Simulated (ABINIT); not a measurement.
Wanted: the native input for an ABINIT 10.8.3 (patched build) run.

- Task: band structure
- Functional: LDA
- Potentials or basis: JTH PAW LDA v2.0 sp
- Cutoff: 544 eV
- k mesh: 7 × 7 × 4
- Occupations: fermi-dirac, width 0.05 eV
- Spin: no spin polarisation
- Fine-grid cutoff: 1088.46 eV

The system is InP.

```
In P
1.0
     4.16811    0.00000    0.00000
    -2.08406    3.60969    0.00000
     0.00000    0.00000    6.83999
In P
2 2
Direct
  0.33333 0.66667 0.00020
  0.66667 0.33333 0.50020
  0.33333 0.66667 0.37480
  0.66667 0.33333 0.87480
```

Measurements of this composition are mostly on another form, of space group No. 216.

The input as run:

run.abi

```
# Datasets: ground state, then fixed potential
ndtset 2

# Pseudopotentials
pp_dirpath "./"
pseudos "In.LDA_PW-JTH_sp.xml, P.LDA_PW-JTH.xml"

# Structure
acell 4.1681106533 4.1681106532 6.83999007 Angstrom
rprim
     1.0000000000     0.0000000000     0.0000000000
    -0.5000000000     0.8660254038     0.0000000000
     0.0000000000     0.0000000000     1.0000000000
ntypat 2
znucl 49 15
natom 4
typat 1 1 2 2
xred
     0.3333333333     0.6666666667     0.0001962500
     0.6666666667     0.3333333333     0.5001962500
     0.3333333333     0.6666666667     0.3748047500
     0.6666666667     0.3333333333     0.8748047500

# Plane-wave basis
ecut 20.0
pawecutdg 40.0

# Exchange and correlation
ixc 7

# Bands and occupations
occopt 3
tsmear 0.00183747

# SCF cycle
nstep 100

# Output
iomode 3
prtwf 0
prteig 0
prtebands 0
enunit 1
prtden1 1

# Dataset 1
kptopt1 1
ngkpt1 7 7 4
nshiftk1 1
shiftk1 0.0 0.0 0.0
nband1 12
tolvrs1 1.0e-9

# Dataset 2: bands along G-M-K-G-A-L-H-A
iscf2 -2
getden2 1
nband2 18
nbdbuf2 4
tolwfr2 1.0e-11
kptopt2 -7
ndivsm2 6
prteig2 1
prtvol2 -3
kptbounds2
     0.0000000000     0.0000000000     0.0000000000
     0.5000000000     0.0000000000     0.0000000000
     0.3333333333     0.3333333333     0.0000000000
     0.0000000000     0.0000000000     0.0000000000
     0.0000000000     0.0000000000     0.5000000000
     0.5000000000     0.0000000000     0.5000000000
     0.3333333333     0.3333333333     0.5000000000
     0.0000000000     0.0000000000     0.5000000000
```

Potentials or basis: JTH PAW LDA v2.0 sp.

Run with:

```bash
$ abinit run.abi > log 2>&1
```

It gave:

```json
{
 "Pressure": "-0.5 GPa",
 "Band gap on the k mesh": "0.50 eV, direct",
 "Band gap along the path": "0.50 eV, direct",
 "Valence electrons inside the program's atomic spheres": "In 2.36; P 1.60, 1.57"
}
```

Caveat: spin-orbit coupling is left out, which moves the levels of the heavy elements; this set keeps more shells in the core, which shifts pressures and gaps.

It took 76 s on 1 thread of Arm Neoverse V1, on a shared host, peak memory 0.16 GiB.
